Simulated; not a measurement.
# Ti (Fm-3m): relaxation of cell and atoms with revPBE+D3(BJ)+U

Aim: the relaxation of cell and atoms of Ti with revPBE+D3(BJ)+U.

Everything below comes from runs of the program. Logs are shortened: lines on timing, memory, paths and dates and some standing lists are left out, and cuts for length are marked.

### Step 1. The undisturbed crystal

Symmetry: Fm-3m, No. 225, cubic system. The conventional cell has a = 4.060 Å, b = 4.060 Å, c = 4.060 Å, α = 90.00°, β = 90.00°, γ = 90.00°. Ti (site symmetry m-3m) has 12 Ti at 2.87 Å as nearest neighbours.

This isn't the form of Ti at room conditions, which is hcp.

### Step 2. Relaxation of cell and atoms, revPBE+D3(BJ)+U (cell strained at random at fixed volume)

File input.yaml:

```yaml
crystal:
  lattice:
    - [-0.010078, 2.069938, 2.05876]
    - [2.068886, 0.009274, 2.039408]
    - [2.014054, 1.995755, 0.064105]
  atoms:
    - { symbol: Ti, position: [-0.026258, 0.021805, 0.036692] }
hamiltonian:
  xc: revpbe
  pseudopotentials: { kind: paw }
  dispersion: d3bj
  hubbard:
    sites: [{ species: Ti, l: d, u_eff: 8.0 }]
    projectors: ortho-atomic
    double_counting: fll
kpoints:
  mp_grid: { grid: [8, 9, 9] }
scf:
  occupations: { method: gaussian, width: 0.1 }
output:
  forces: true
  stress: true
  write_density: true
  write_potential: true
  elf: true
  volumetric_format: npy
relax:
  f_tol: 0.01
  max_steps: 40
  cell: { stress_tol: 0.05 }
```

Potentials or basis: built-in PAW.

On the command line:

```console
$ dft run input.yaml --threads 1 --pin off --max-ram 2560MiB --backend cpu --events-out ev --progress --plain --runs-dir out
```

Log:

```text
Warning: RAYON_NUM_THREADS=1 ignored (pool sized by the plan → 1); use --threads N
Engine: dft, x86_64-unknown-linux-gnu
Pseudopotentials: kind: paw
Pseudopotential: Ti, paw, valence charge 12, recommended cutoff 420 eV (normal), Ti.paw
Functional definition: revPBE
  parameter kappa = 1.245
  parameter beta = 0.06672455060314922
  exchange = pbe_x(kappa = kappa, mu = beta*pi^2/3)
  correlation = pbe_c(beta = beta)
Crystal: 1 atoms, lattice volume = 16.731 Å³
Basis set: ecut = 420 eV, 327 PW (Γ), exchange–correlation on 40×40×40 points (8 copies of the dense FFT grid, shifted against one another)
Bands: 10, of which v1, the nominal top of the filled ones, is band 6 counted from 1 (5 counted from 0)
Symmetry: 2 space group operations
Space group: P-1 (ITA 2), of the structure as read, at distance tolerance 2.6e-5 Å
k-points: 325 of 648
Non-local potential: Ti, projectors of the file, l = 0: 3, l = 1: 2, l = 2: 3, l = 3: 1
PAW form: soft (Blöchl's): semilocal exchange-correlation on the pseudo side does not see the compensation charge
PAW frozen core: Ti, regenerated for the run's functional, and the local potential with it (the file was generated under x = pbe(κ = 0.804, μ = 0.2195149727645171), c = pbe(β = 0.06672455060314922))
PAW one-centre angular grid: Ti, 590 points (default); XC on 64 Gauss nodes
Initial density: superposition of atomic densities (chi_scale 0.1, normalization cell)
Initial wavefunctions: pseudopotential atomic-orbital guess
Functional: x = revpbe(κ = 1.245, μ = 0.2195149727645171), c = pbe(β = 0.06672455060314922)
SCF iter   1: F=—  HF=-2495.786381 eV  |F-HF|=—  |Δ(HF+E_count)|=         —  Δρ=8.99e-2  dr2=1.45e0  ethr=3.10e-3  ⟨swp⟩=4.3  Hψ=16154  notcnv=0
preconditioner: auto → none  [metal: Δε(μ)=0.013 eV  Ē_g=5.114 eV  σ=0.100 eV  W_gap=0.08  n_scr=0 (ndim 8)  ℏωp=18.2 eV  f_vac=0.000  D(μ)=1.53/eV (n_scr^D=14)]
SCF iter   2: F=—  HF=-2495.561253 eV  |F-HF|=—  |Δ(HF+E_count)|=   2.25e-1  Δρ=3.11e-2  dr2=7.41e-2  ethr=3.10e-3  ⟨swp⟩=2.1  Hψ=8994  notcnv=0  defer=14
SCF iter   3: F=—  HF=-2495.645792 eV  |F-HF|=—  |Δ(HF+E_count)|=   8.45e-2  Δρ=1.30e-2  dr2=1.06e-2  ethr=6.17e-4  ⟨swp⟩=2.4  Hψ=6775  notcnv=0  defer=14
SCF iter   4: F=—  HF=-2495.764015 eV  |F-HF|=—  |Δ(HF+E_count)|=   1.18e-1  Δρ=9.57e-3  dr2=9.55e-3  ethr=8.80e-5  ⟨swp⟩=3.0  Hψ=6360  notcnv=0  defer=13
SCF iter   5: F=—  HF=-2495.850955 eV  |F-HF|=—  |Δ(HF+E_count)|=   8.69e-2  Δρ=8.72e-3  dr2=7.02e-3  ethr=7.95e-5  ⟨swp⟩=2.8  Hψ=7900  notcnv=0  defer=9
SCF iter   6: F=—  HF=-2495.921018 eV  |F-HF|=—  |Δ(HF+E_count)|=   7.01e-2  Δρ=9.29e-3  dr2=6.89e-3  ethr=5.85e-5  ⟨swp⟩=2.5  Hψ=6516  notcnv=0  defer=8
SCF iter   7: F=—  HF=-2495.983892 eV  |F-HF|=—  |Δ(HF+E_count)|=   6.29e-2  Δρ=1.35e-2  dr2=1.53e-2  ethr=5.74e-5  ⟨swp⟩=2.7  Hψ=6690  notcnv=0  defer=2
SCF iter   8: F=—  HF=-2495.992253 eV  |F-HF|=—  |Δ(HF+E_count)|=   8.36e-3  Δρ=1.95e-2  dr2=3.77e-2  ethr=5.74e-5  ⟨swp⟩=2.1  Hψ=7201  notcnv=0  defer=1
SCF iter   9: F=—  HF=-2495.976262 eV  |F-HF|=—  |Δ(HF+E_count)|=   1.60e-2  Δρ=2.61e-2  dr2=7.10e-2  ethr=5.74e-5  ⟨swp⟩=2.1  Hψ=7551  notcnv=0
SCF iter  10: F=—  HF=-2496.098031 eV  |F-HF|=—  |Δ(HF+E_count)|=   1.22e-1  Δρ=2.05e-2  dr2=3.81e-2  ethr=5.74e-5  ⟨swp⟩=2.1  Hψ=7414  notcnv=0
SCF iter  11: F=—  HF=-2496.234183 eV  |F-HF|=—  |Δ(HF+E_count)|=   1.36e-1  Δρ=1.60e-2  dr2=2.04e-2  ethr=5.74e-5  ⟨swp⟩=2.9  Hψ=6815  notcnv=0
SCF iter  12: F=—  HF=-2496.195851 eV  |F-HF|=—  |Δ(HF+E_count)|=   3.83e-2  Δρ=1.88e-2  dr2=2.27e-2  ethr=5.74e-5  ⟨swp⟩=2.3  Hψ=7000  notcnv=0
SCF iter  13: F=—  HF=-2496.121037 eV  |F-HF|=—  |Δ(HF+E_count)|=   7.48e-2  Δρ=2.08e-2  dr2=3.13e-2  ethr=5.74e-5  ⟨swp⟩=2.0  Hψ=5610  notcnv=0
SCF iter  14: F=—  HF=-2496.138758 eV  |F-HF|=—  |Δ(HF+E_count)|=   1.77e-2  Δρ=1.56e-2  dr2=1.55e-2  ethr=5.74e-5  ⟨swp⟩=2.1  Hψ=5613  notcnv=0
SCF iter  15: F=—  HF=-2496.179930 eV  |F-HF|=—  |Δ(HF+E_count)|=   4.12e-2  Δρ=1.68e-2  dr2=2.70e-2  ethr=5.74e-5  ⟨swp⟩=2.8  Hψ=6866  notcnv=0
SCF iter  16: F=—  HF=-2496.161283 eV  |F-HF|=—  |Δ(HF+E_count)|=   1.86e-2  Δρ=2.02e-2  dr2=4.83e-2  ethr=5.74e-5  ⟨swp⟩=2.1  Hψ=7537  notcnv=0
[... 6 lines left out ...]
SCF iter  23: F=—  HF=-2496.733701 eV  |F-HF|=—  |Δ(HF+E_count)|=   1.25e-1  Δρ=3.79e-3  dr2=1.79e-3  ethr=4.19e-5  ⟨swp⟩=2.1  Hψ=7885  notcnv=0
SCF iter  24: F=—  HF=-2496.734184 eV  |F-HF|=—  |Δ(HF+E_count)|=   4.84e-4  Δρ=3.29e-3  dr2=1.11e-3  ethr=1.49e-5  ⟨swp⟩=2.4  Hψ=5130  notcnv=0
SCF iter  25: F=—  HF=-2496.738144 eV  |F-HF|=—  |Δ(HF+E_count)|=   3.96e-3  Δρ=1.24e-3  dr2=1.54e-4  ethr=9.21e-6  ⟨swp⟩=2.4  Hψ=5188  notcnv=0
SCF iter  26: F=—  HF=-2496.738868 eV  |F-HF|=—  |Δ(HF+E_count)|=   7.23e-4  Δρ=7.72e-4  dr2=6.10e-5  ethr=1.29e-6  ⟨swp⟩=2.0  Hψ=3894  notcnv=0
SCF iter  27: F=—  HF=-2496.739319 eV  |F-HF|=—  |Δ(HF+E_count)|=   4.51e-4  Δρ=5.28e-4  dr2=3.34e-5  ethr=5.08e-7  ⟨swp⟩=2.0  Hψ=5206  notcnv=0
SCF iter  28: F=—  HF=-2496.739527 eV  |F-HF|=—  |Δ(HF+E_count)|=   2.08e-4  Δρ=5.55e-4  dr2=4.31e-5  ethr=2.78e-7  ⟨swp⟩=2.0  Hψ=5269  notcnv=0
SCF iter  29: F=—  HF=-2496.739610 eV  |F-HF|=—  |Δ(HF+E_count)|=   8.33e-5  Δρ=3.70e-4  dr2=1.50e-5  ethr=2.78e-7  ⟨swp⟩=2.0  Hψ=5230  notcnv=0
[... 631 lines left out ...]
SCF 26 converged in 9 iterations: F = -2497.822130 eV  dr2 = 8.37e-9
relax step  26: F+E_penalty+E_count = -2497.82213039 eV  Δ(F+E_penalty+E_count) = -1.821e-4 eV  max|allowed force component| = 0.000e0 eV/Å  Δτ_max = 0.0000 Å  P = -0.025 GPa  Ω = 29.504 Å³  energy of the carried Pulay correction = -7.740e-6 eV  (9 SCF iters, dr2 threshold 5.23e-8 eV, accepted)
Crystal: 1 atoms, lattice volume = 29.501 Å³
iter 1 solved again at ethr=1.02e-7 eV; its pass at ethr=3.10e-3 eV (dr2=1.22e-5 eV) is discarded
SCF iter   1: F=—  HF=-2497.822129 eV  |F-HF|=—  |Δ(HF+E_count)|=         —  Δρ=4.34e-4  dr2=1.66e-5  ethr=1.02e-7  ⟨swp⟩=2.1  Hψ=22546  notcnv=0
[... 19 lines left out ...]
SCF iter   5: F=—  HF=-2497.822216 eV  |F-HF|=—  |Δ(HF+E_count)|=   1.04e-7  Δρ=5.32e-6  dr2=2.27e-9  ethr=2.31e-11  ⟨swp⟩=2.6  Hψ=5415  notcnv=0
SCF iter   6: F=—  HF=-2497.822216 eV  |F-HF|=—  |Δ(HF+E_count)|=   1.09e-7  Δρ=4.97e-6  dr2=1.97e-9  ethr=1.90e-11  ⟨swp⟩=2.6  Hψ=5432  notcnv=0
SCF iter   7: F=—  HF=-2497.822216 eV  |F-HF|=—  |Δ(HF+E_count)|=   1.53e-7  Δρ=4.56e-6  dr2=1.51e-9  ethr=1.64e-11  ⟨swp⟩=2.8  Hψ=5501  notcnv=0
SCF iter   8: F=—  HF=-2497.822217 eV  |F-HF|=—  |Δ(HF+E_count)|=   4.00e-7  Δρ=3.70e-6  dr2=1.30e-9  ethr=1.26e-11  ⟨swp⟩=4.3  Hψ=7074  notcnv=0
SCF iter   9: F=—  HF=-2497.822217 eV  |F-HF|=—  |Δ(HF+E_count)|=   3.30e-8  Δρ=3.32e-6  dr2=9.82e-10  ethr=1.08e-11  ⟨swp⟩=2.6  Hψ=4982  notcnv=0
SCF iter  10: F=—  HF=-2497.822217 eV  |F-HF|=—  |Δ(HF+E_count)|=   1.19e-7  Δρ=3.16e-6  dr2=1.08e-9  ethr=8.19e-12  ⟨swp⟩=3.4  Hψ=5874  notcnv=0
SCF iter  11: F=—  HF=-2497.822217 eV  |F-HF|=—  |Δ(HF+E_count)|=   1.23e-7  Δρ=2.64e-6  dr2=8.48e-10  ethr=8.19e-12  ⟨swp⟩=3.4  Hψ=5851  notcnv=0
SCF iter  12: F=—  HF=-2497.822217 eV  |F-HF|=—  |Δ(HF+E_count)|=   9.98e-8  Δρ=1.64e-6  dr2=2.31e-10  ethr=7.07e-12  ⟨swp⟩=4.3  Hψ=7104  notcnv=0
SCF iter  13: F=—  HF=-2497.822217 eV  |F-HF|=—  |Δ(HF+E_count)|=   5.75e-8  Δρ=7.22e-7  dr2=9.80e-11  ethr=1.92e-12  ⟨swp⟩=3.8  Hψ=6989  notcnv=0
SCF iter  14: F=—  HF=-2497.822217 eV  |F-HF|=—  |Δ(HF+E_count)|=  4.40e-10  Δρ=6.17e-7  dr2=5.89e-11  ethr=1.00e-12  ⟨swp⟩=2.8  Hψ=5200  notcnv=0
SCF iter  15: F=—  HF=-2497.822217 eV  |F-HF|=—  |Δ(HF+E_count)|=  3.36e-10  Δρ=5.76e-7  dr2=5.10e-11  ethr=1.00e-12  ⟨swp⟩=3.0  Hψ=5336  notcnv=0
SCF iter  16: F=—  HF=-2497.822217 eV  |F-HF|=—  |Δ(HF+E_count)|=   1.13e-9  Δρ=3.98e-7  dr2=2.45e-11  ethr=1.00e-12  ⟨swp⟩=2.6  Hψ=5408  notcnv=0
SCF iter  17: F=-2497.822217 eV  HF=-2497.822217 eV  |F-HF|=4.55e-13  |Δ(HF+E_count)|=  7.77e-10  Δρ=1.17e-7  dr2=3.04e-12  ethr=1.00e-12  ⟨swp⟩=3.7  Hψ=14242  notcnv=0
SCF 28 converged in 17 iterations: F = -2497.822217 eV  dr2 = 3.04e-12
relax step  28: F+E_penalty+E_count = -2497.82221710 eV  Δ(F+E_penalty+E_count) = -7.021e-5 eV  max|allowed force component| = 0.000e0 eV/Å  Δτ_max = 0.0000 Å  P = -0.002 GPa  Ω = 29.501 Å³  stress off target by 2.10e-2 GPa  SCF on the basis re-selected at this cell (its energy is not comparable with the rows above)  (17 SCF iters)
basis re-selected at this cell: Δ(F+E_penalty+E_count) = -7.021e-5 eV, ΔP = +0.006 GPa vs the last step (what re-selecting the basis moved, of the pressure what is left beyond the Pulay correction that the steps carried, after the strain that the cell walked since its last selection, with what the two solves' SCF thresholds leave and, on support functions, any second-order correction that the steps lacked; it is no measure of the basis error at this ecutwfc). This SCF's stress stands 2.10e-2 GPa from its target on what of the cell is left free (relax.cell.stress_tol is 5.00e-2 GPa) and its largest allowed force component is 0.00e0 eV/Å (relax.f_tol is 1.00e-2 eV/Å): within both
SCF converged after 17 iterations
Free energy (F): -2497.822217 eV
Harris-Foulkes:  -2497.822217 eV  (|F-HF|=4.55e-13)
Internal energy: -2497.819764 eV  (E = F + TS)
E sigma→0 (E₀):  -2497.820991 eV
Entropy (-TS):   -0.002453 eV (-2.453 meV/atom)
Fermi energy:    8.793130 eV
--- Per-component energies (eV) ---
  E_band       = -243.116487
  E_kinetic    = 265.287304
  E_local      = -1094.078367  (includes V_loc(G=0)·N_el)
  E_nonlocal   = 9.196120
  E_hartree    = 434.545093
  E_xc         = -94.285220
  E_vxc        = -117.204524  (∫ρ·V_xc dr)
  E_hubbard    = 1.461437  (on-site DFT+U / exact-exchange correction)
  E_vhub       = -6.083217  (the Hubbard potential's part of the band-sum identity)
  E_paw        = -1050.288505  (= ΣΔE_a)
  E_vpaw       = -169.324079  (= ΣTr[D̂ρ^β])
  E_aug_tail   = 0.000130  (compensation charges beyond the density's cutoff)
  E_ewald      = -968.969814
  E_disp       = -0.650147  (pairwise vdW)
  E_core_change = -0.037795  (= ΣΔE_core)
  E_smearing   = -0.002453  (= −TS)
  E_closure    = -0.000000  (closes the sum)
  Σ components = -2497.822217   (vs F -2497.822217, Δ=0.00e0)
--- Forces (eV/Å), atoms counted from 1 ---
  atom   1  Ti     0.00000000     0.00000000     0.00000000
  max |Σ_I F_I| component: 0.00e0 eV/Å
--- Stress (GPa, compression-positive) ---
        0.015197      -0.011075      -0.002982
       -0.011076      -0.004038       0.006265
       -0.002982       0.006266      -0.017905
  P = ⅓ Tr σ = -0.0022 GPa (-0.022 kbar)
--- Band table (eV; the first three rows and the last of 325) ---
  k-point 0: bands = ["-50.8315", "-27.9171", "-26.4313", "-26.3897", "2.1014", "3.7525", "10.7520", "10.7966", "11.1543", "12.8451"]
  k-point 1: bands = ["-50.8299", "-27.9205", "-26.4308", "-26.4034", "2.3536", "3.7585", "10.6819", "10.9305", "11.0767", "12.8256"]
  k-point 2: bands = ["-50.8289", "-27.9291", "-26.4377", "-26.4295", "2.8842", "3.9851", "10.5076", "10.8951", "11.3049", "12.7883"]
  k-point 324: bands = ["-50.8073", "-27.9753", "-26.5151", "-26.4719", "5.2462", "9.0528", "9.7993", "11.1612", "11.6419", "11.8440"]
Occupation matrices written to <dir>
--- Relaxed structure (25 steps of the walk, 24 accepted, 3 SCFs on fresh bases) ---
  F+E_penalty+E_count = -2497.82221710 eV   max|allowed force component| = 0.000e0 eV/Å   (the final SCF, on the basis selected at the relaxed cell)
  cell:  # Å, volume = 29.5010 Å³
    - [0.08241347482288607, 2.7886969248738587, 2.0017086041057786]
    - [2.69475504010018, 0.13373669703762267, 1.9570023074750462]
    - [2.804814204516546, 2.8492355819454955, -0.00466957512250879]
  atoms:
    - { symbol: Ti, position: [-0.026257999999999993, 0.021805, 0.036692] }
```

Wall time 1.8 min (1 thread of AMD EPYC 9B45 (Zen 5), shared host); peak memory 0.51 GiB.

What came out:

| Item | Value |
| --- | --- |
| Free energy | -2497.8222 eV |
| Relaxed volume | 29.50 Å³/atom |
| Relaxed cell | a = 3.434 Å, b = 3.333 Å, c = 3.998 Å, α = 53.48°, β = 53.49°, γ = 66.78° |
| Space group after relaxing (to 0.05 Å) | P-1 (No. 2) |
| Energy gained by relaxing | 1082.6 meV/atom |
| Ionic steps | 27 |
| Pressure after relaxing | 0.0 GPa |
| Band gap on the k mesh | none (metal or under the smearing width) |

Step by step:
| step | energy change (eV) | largest force (eV/Å) | volume (Å³) |
| --- | --- | --- | --- |
| 1 | 0.0000 | 0.0000 | 16.73 |
| 2 | -0.3769 | 0.0000 | 18.72 |
| 3 | -0.6385 | 0.0000 | 20.79 |
| 4 | -0.8189 | 0.0000 | 23.43 |
| 5 | -0.8882 | 0.0000 | 25.61 |
| 6 | -0.9085 | 0.0000 | 26.68 |
| 7 | -0.9172 | 0.0000 | 26.44 |
| 8 | -0.9183 | 0.0000 | 26.11 |
| 9 | -0.9186 | 0.0000 | 26.20 |
| 10 | -0.9187 | 0.0000 | 26.19 |
| 11 | -1.0013 | 0.0000 | 26.19 |
| 12 | -1.0385 | 0.0000 | 27.54 |
| 13 | -1.0679 | 0.0000 | 29.43 |
| 14 | -1.0727 | 0.0000 | 30.23 |
| 15 | -1.0760 | 0.0000 | 29.59 |
| 16 | -1.0765 | 0.0000 | 29.56 |
| 17 | -1.0767 | 0.0000 | 29.56 |
| 18 | -1.0769 | 0.0000 | 29.53 |
| 19 | -1.0771 | 0.0000 | 29.40 |
| 20 | -1.0771 | 0.0000 | 29.39 |
| 21 | -1.0771 | 0.0000 | 29.38 |
| 22 | -1.0806 | 0.0000 | 29.38 |
| 23 | -1.0815 | 0.0000 | 29.16 |
| 24 | -1.0823 | 0.0000 | 29.47 |
| 25 | -1.0825 | 0.0000 | 29.50 |
| 26 | -1.0825 | 0.0000 | 29.50 |
| 27 | -1.0826 | 0.0000 | 29.50 |

Final structure:
```
CELL_PARAMETERS angstrom
0.08241 2.78870 2.00171
2.69476 0.13374 1.95700
2.80481 2.84924 -0.00467
ATOMIC_POSITIONS crystal
Ti 0.97374 0.02181 0.03669
```

Eigenvalues of the final occupation matrices:
| site | spin | trace | eigenvalues |
| --- | --- | --- | --- |
| site 1 | 1 | 1.13 | 0.03 0.04 0.04 0.05 0.97 |

Caveat: the electronic state changed during the relaxation; the volume moved by over 15 %; the plane-wave basis is chosen anew once the cell has moved, so the energies of steps on either side of that aren't comparable; U without spin polarisation on a metal has little footing; pairwise dispersion overbinds metals, which lowers pressure and volume; the PAW data sets come from PBE, with cores solved anew for the run's functional, which leaves a small shift of forces and pressure; the U is typed as a test and isn't derived for this compound.
